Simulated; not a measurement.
TaRu: the effect of target pressure

TaRu:

```
CELL_PARAMETERS angstrom
3.18700 0.00000 0.00000
0.00000 3.18700 0.00000
0.00000 0.00000 3.18700
ATOMIC_POSITIONS crystal
Ta 0.50000 0.50000 0.50000
Ru 0.00000 0.00000 0.00000
```

Alike in all runs:

* Program: an electronic-structure code
* Task: relaxation of cell and atoms
* Functional: PBEsol
* Potentials or basis: built-in PAW
* Cutoff: 420 eV (not typed: the program's choice for these potentials)
* k mesh: 8 × 8 × 8
* Occupations: fermi-dirac, width 0.05 eV
* Spin: no spin polarisation

Each run relaxes the cell or the atoms first.

Q: One run gave: relaxed volume 14.54 Å³/atom. Which target pressure did it use?
A. 30 GPa
B. 20 GPa
C. 0 GPa
D. 5 GPa
E. 10 GPa

A: B.

```tsv
target pressure	relaxed volume (Å³/atom)
0 GPa	15.50
2 GPa	15.39
5 GPa	15.23
10 GPa	14.98
20 GPa	14.54
30 GPa	14.15
```

Caveats: the plane-wave basis is chosen anew once the cell has moved, so the energies of steps on either side of that aren't comparable; the PAW data sets come from PBE, with cores solved anew for the run's functional, which leaves a small shift of forces and pressure.

Time and hardware: 6 timed runs behind this (PBEsol cell relaxation; inputs of 2 atoms) took 3.8 to 5 s of wall time each (median 4.6 s), on 2 threads of AMD EPYC 7R13 (Zen 3). The hosts were shared, so the times are rough. The program was a development build.
